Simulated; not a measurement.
ZrO2, 3 atoms in the cell. The structure is cubic, space group Fm-3m (No. 225). Conventional cell: a = 5.090 Å, b = 5.090 Å, c = 5.090 Å, α = 90.00°, β = 90.00°, γ = 90.00°. Zr (site symmetry m-3m) has 8 O at 2.20 Å as nearest neighbours. O (site symmetry -43m) is surrounded by 4 Zr at 2.20 Å. Measurements of this composition are mostly on another form, of space group No. 14.

| Quantity | Value |
| --- | --- |
| Program | unnamed code |
| Task | phonons |
| Functional | PBEsol |
| Potentials or basis | built-in PAW |
| Cutoff | 420 eV (not typed: the program's choice for these potentials) |
| k mesh | 7 × 7 × 7 |
| Occupations | fixed |
| Spin | no spin polarisation |

Potentials or basis: built-in PAW.

Command:

```console
$ dft run input.yaml --threads 2 --pin off --max-ram 5632MiB --backend cpu --events-out ev --progress --plain --runs-dir out
```

Hardware: 2 threads of Arm Neoverse V1, with other jobs on the host.

Problem. How long does it take, and how much memory?

Solution. It took 23 s on 2 threads of Arm Neoverse V1, with other jobs on the host, peak memory 0.47 GiB. Counts: scf iterations 11, plane waves 645, k points 64, bands 16.
